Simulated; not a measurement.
## ScCuO₂: all-electron results

```
Sc Cu O
1.0
     1.60775    0.92823    5.69633
    -1.60775    0.92823    5.69633
     0.00000   -1.85647    5.69633
Sc Cu O
1 1 2
Direct
  0.50000 0.50000 0.50000
  0.00000 0.00000 0.00000
  0.10520 0.10520 0.10520
  0.89480 0.89480 0.89480
```

Atoms are numbered in the order listed.

The cell comes from COD entry 1539824, which wasn't checked; take it as a given geometry.

Methods: DFT, PBEsol, all-electron LAPW, scalar-relativistic; DFT, PBEsol, PAW with the program's default frozen-core files, scalar-relativistic.

For LAPW: a Γ-centred 12×12×12 k mesh, Fermi–Dirac smearing of 0.05 eV, basis error target 1 meV/atom, no spin polarisation. PAW takes a cutoff of 420 eV at this cell (files made with PBE, cores remade for this functional). The runs share mesh, smearing and spin set-up. Values come from LAPW unless marked.

- Pressure at this cell: -2.83 GPa
- Band gap: 2.07 eV, direct at L (0.5, 0, 0)
- Stress xx, yy, zz (compression positive): -3.36, -3.36, -1.75 GPa
- Largest force: 0.792 eV/Å on O3
- Löwdin charges (with 0.15 e of the cell spilling out of the atomic basis, so their sizes and signs hang on that basis): Sc1 1.13, Cu2 0.62, O3 -0.80 e
- Bader charges (from the PAW run): Sc1 +2.01, Cu2 +0.56, O3 -1.28 e
- Volume per atom: 12.75 Å³

Time and hardware: of two timed runs behind this (inputs of 4 atoms), the shorter took 56 s of wall time and the longer 5.3 min, on one thread of Arm Neoverse V1. Launch command: `dft run input.yaml --threads 1 --pin off --max-ram 4096MiB --backend cpu --events-out ev --progress --plain --runs-dir out`. The hosts were shared, and the program was a development build.
